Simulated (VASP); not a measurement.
Set up this calculation in VASP 6.6.1, as the native input.

```yaml
Task: single point
Functional: PBE
Potentials_or_basis: VASP PAW PBE potentials, release 64 (Sn_d, Pt)
Cutoff: 520 eV
k_mesh: 12 × 12 × 8
Occupations: gaussian, width 0.1 eV
Spin: no spin polarisation
Dipole_correction: no
Further_INCAR_settings: ALGO = Fast; EDIFF = 1e-07; NBANDS = 32
```

The structure of SnPt lies in POSCAR:

```
SnPt
1.0
    4.1848680406      0.0000000000      0.0000000000
   -2.0924340203      3.6242020346      0.0000000000
    0.0000000000      0.0000000000      5.5101335705
Sn Pt
2 2
Direct
    0.3333333333      0.6666666667      0.2500000000
    0.6666666667      0.3333333333      0.7500000000
    0.0000000000      0.0000000000      0.0000000000
    0.0000000000      0.0000000000      0.5000000000
```

One way to write it, as run:

INCAR

```
SYSTEM = SnPt
  ALGO = Fast
  EDIFF = 1E-7
  ENCUT = 520
  GGA = PE
  ISIF = 2
  ISMEAR = 0
  LASPH = .True.
  LCHARG = .False.
  LREAL = .False.
  LWAVE = .False.
  NBANDS = 32
  NELM = 100
  PREC = Accurate
  SIGMA = 0.1
```

KPOINTS

```
k-points
0
Gamma
  12 12 8
  0 0 0
```

Potentials or basis: VASP PAW PBE potentials, release 64 (Sn_d, Pt).

Command:

```bash
$ cat potpaw_PBE.64/Sn_d/POTCAR potpaw_PBE.64/Pt/POTCAR > POTCAR
$ mpirun -np 1 vasp_std > vasp.out
```

Results of the run:

| Item | Value |
| --- | --- |
| Pressure | -0.1 GPa |
| Band gap on the k mesh | none (metal or under the smearing width) |

Wall time 4.4 min on 1 thread of AMD EPYC 7R13 Processor (Zen 3) (shared host), peak memory 0.33 GiB.
